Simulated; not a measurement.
# ZrN, space group P-3m1: a charge-density difference against the sublattices

Computed with the program's Python interface.

Interactive session:
```pycon
>>> import warnings
>>> import dft as az
>>> import numpy as np
>>> SETTINGS = {
...     'functional': 'lda',
...     'smearing': 'Marzari-Vanderbilt',
...     'width_ev': 0.15,
...     'scf_tol': 1e-07,
...     'ecut': 460,
...     'kgrid': (8, 8, 4),
... }
>>> vectors0 = np.array([
...     [3.209022, 0.0, 0.0],
...     [-1.604511, 2.779094, 0.0],
...     [0.0, 0.0, 5.516919],
... ])
>>> sites = [
...     ('Zr', (2 / 3, 1 / 3, 0.74527)),
...     ('Zr', (1 / 3, 2 / 3, 0.25473)),
...     ('N', (0.0, 0.0, 0.0)),
...     ('N', (0.0, 0.0, 0.5)),
... ]
>>> def build(cell):
...     crystal = az.Crystal(lattice=az.Lattice.of(cell))
...     for symbol, position in sites:
...         crystal = crystal.atom(symbol, position)
...     return crystal
...
>>> warnings.simplefilter('ignore', az.DeckWarning)
>>> # same cell, cutoff and mesh for the crystal and its parts
>>> def solve(crystal):
...     return (
...         crystal.calculation()
...         .functional(SETTINGS['functional'])
...         .occupations(SETTINGS['smearing'], width=SETTINGS['width_ev'])
...         .scf(tolerance=SETTINGS['scf_tol'])
...         .basis(SETTINGS['ecut'], grid_basis='typed')
...         .kpoints(*SETTINGS['kgrid'])
...         .density()
...         .run(threads=1)
...     )
...
>>> whole = solve(build(vectors0))

>>> difference = whole.density().channels[0].density_e_per_ang3.copy()
>>> binding = whole.report['free_energy_ev']
>>> for element in ['Zr', 'N']:
...     part = az.Crystal(lattice=az.Lattice.of(vectors0))
...     for symbol, position in sites:
...         if symbol == element:
...             part = part.atom(symbol, position)
...     alone = solve(part)
...     difference -= alone.density().channels[0].density_e_per_ang3
...     binding -= alone.report['free_energy_ev']
...     print(f'{element} sublattice: {alone.report["n_electrons"]:g} electrons, {alone.report["n_iterations"]} iterations')
...
Zr sublattice: 24 electrons, 6 iterations
N sublattice: 10 electrons, 5 iterations
>>> voxel = abs(np.linalg.det(vectors0)) / difference.size
>>> print(f'energy of the crystal less its unpolarised sublattices: {binding / len(sites):.4f} eV/atom')
energy of the crystal less its unpolarised sublattices: -5.5345 eV/atom
>>> print(f'net charge of the difference {difference.sum() * voxel:.5f} e, charge moved {0.5 * np.abs(difference).sum() * voxel:.3f} e')
net charge of the difference -0.00000 e, charge moved 1.060 e
>>> print(f'extremes {difference.min():.4f} and {difference.max():.4f} e/A^3')
extremes -0.1305 and 0.1626 e/A^3
>>> for (symbol, position) in sites:
...     index = tuple(int(round(p * n)) % n for p, n in zip(position, difference.shape))
...     print(f'  change of the pseudo-density at the grid point nearest {symbol}: {difference[index]:+.4f} e/A^3')
...
  change of the pseudo-density at the grid point nearest Zr: -0.0847 e/A^3
  change of the pseudo-density at the grid point nearest Zr: -0.0847 e/A^3
  change of the pseudo-density at the grid point nearest N: -0.1305 e/A^3
  change of the pseudo-density at the grid point nearest N: -0.1303 e/A^3
>>> profile = difference.mean(axis=(0, 1))
>>> print('planar mean along the third vector:', np.round(profile[:: max(len(profile) // 12, 1)], 4))
planar mean along the third vector: [ 0.0148  0.0212 -0.0028 -0.0314 -0.0245  0.0063  0.0217  0.0184  0.0147
 -0.0143 -0.0348 -0.0133  0.0156  0.0177]
```

Notes:
- Spin is left out of this run.
- For a metal this k-point mesh is coarse: on a finer one energies can move by several to tens of meV an atom and pressures by half a GPa or more, differences at one mesh by less.
- Grid values close to the nuclei reflect the PAW or pseudopotential construction, not the all-electron fields.
- This cell is a computed structure, which may not be the phase found in nature.
- Charge moved counts every rearrangement, bonding and polarisation too, and is no transfer between atoms; the bare sublattices are artificial references. Values near the nuclei depend on the potentials.
- The whole script took 4.4 s on 1 thread of Arm Neoverse V1, on a shared host, peak memory 0.38 GiB.

(Lines on the test bed's own set-up are left out of the output.)
